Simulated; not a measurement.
## FeNi: stable or not

It was relaxed at this level from a cell as deposited in COD.

Method: DFT PBE, scalar-relativistic, plane waves, PAW. Cutoff 420 eV, Γ-centred 22×22×16 mesh (2-atom cell), Gaussian smearing of 0.10 eV, collinear spin.

```yaml
crystal:
  lattice:
    - [2.51612, 0.00000, 0.00000]
    - [0.00000, 2.51612, 0.00000]
    - [0.00000, 0.00000, 3.57639]
  atoms:
    - { symbol: Fe, position: [0.00000, 0.00000, 0.00000] }
    - { symbol: Ni, position: [0.50000, 0.50000, 0.50000] }
```

Energies over the elements count from the elements' standard structures at the same level, with no fitted energy shifts.

Problem. These tests were run: energy against the elements; phonons at Γ; elastic tensor. What do they show?

Solution.

```csv
test,result
energy against the elements,−0.07 eV/atom
phonons at Γ,lowest optical mode 202 cm⁻¹
elastic tensor,least eigenvalue 38 GPa
```

It fails none of these tests. Competing phases weren't compared here. Phonons away from Γ weren't computed.

Another magnetic order may lie lower. The run for the phonons used a 22×22×16 k mesh and Gaussian smearing of 0.20 eV. The run for the elastic tensor used a 22×22×16 k mesh and Gaussian smearing of 0.20 eV. The cell carries site moments Fe 2.7; Ni 0.7 μB.

Wall time of the runs, where recorded: PBE single point (2 atoms), 6 s; PBE cell relaxation (2 atoms), 4.8 min; PBE phonon run, 16 min; PBE elastic-constant run (2 atoms), 22 min. They ran on one thread of Intel Xeon at 2.7 GHz. The times give a sense of scale, and aren't a controlled comparison. The hosts were shared, so the times are rough. The program was a development build.
